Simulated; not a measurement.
MgCl2 (started from an entry of an open crystallographic database), relaxed with r2SCAN+rVV10. The symmetry is R-3m (No. 166, trigonal); conventional cell a = 3.625 Å, c = 17.537 Å, 22.17 Å³ an atom. Mg is surrounded by 6 Cl at 2.50 Å; Cl is surrounded by 3 Mg at 2.50 Å.

The questions ask for values computed with an electronic-structure code on this geometry. Calculated for a static, non-magnetic cell.

Given (8×8×8 mesh): The r2SCAN gap is direct at Γ: 6.43 eV.

Question: What does PBE give for the gap (8×8×8 mesh)?

Answer: The PBE gap is direct at Γ: 5.57 eV. The gap differs by -0.86 eV from r2SCAN's.

Question: How does the gap change from r2SCAN to DDH-PBE0 (6×6×6)?

Answer: DDH-PBE0 gives a direct gap of 8.55 eV at Γ. The share of exact exchange is 0.347. The gap differs by +2.12 eV from r2SCAN's.

Question: Estimate the gap with PBE0 on 6×6×6.

Answer: PBE0 gives a direct gap of 7.70 eV at Γ. The gap differs by +1.27 eV from r2SCAN's.

Question: How does the gap change from r2SCAN to Hartree-Fock (6×6×6)?

Answer: With Hartree-Fock the gap is 14.45 eV and direct, at Γ. The gap differs by +8.02 eV from r2SCAN's.

Question: What does G0W0@PBE with 492 empty bands, a screening cutoff of 220 eV and a 4×4×4 mesh give?

Answer: 8.17 eV (PBE's gap over the path plus the quasiparticle shift read on the mesh). Over the mesh points the PBE gap of 5.57 eV becomes a quasiparticle gap of 8.17 eV (direct at Γ), a change of +2.60 eV. Renormalisation factors Z lie between 0.80 and 0.85. G0W0 here is at a finite number of bands, screening cutoff and k mesh, not at the basis limit.

Question: How strongly does the crystal screen a field with clamped ions (r2SCAN)?

Answer: ε∞: 2.83 along x and y, 2.61 along z. Born charges, averaged over directions: Mg +2.02, Cl -1.01 e.

Question: How do the levels compare, in gap and in cost?

Answer: r2SCAN covers 61 % of the step from PBE to HSE06, while HSE06 needs about 18 times r2SCAN's cost (on a coarser mesh). Among these functionals the gap stays direct.

Run times: 13 timed runs behind this (inputs of 3 atoms) took 2.1 s to 6.8 min of wall time each (median 1.7 min), on 2 threads of Arm Neoverse V1. For example: PBE band structure, 3.5 s; r2SCAN single point, 5.9 s; r2SCAN+rVV10 relaxation, 27 s; PBE0 single point, 1.7 min; HSE06 single point, 1.8 min. Launch command: `dft run input.yaml --threads 2 --pin off --max-ram 2211MiB --backend cpu --events-out ev --progress --plain --runs-dir out`. Each time covers all that its run computed. The hosts were shared, and the program was a development build.
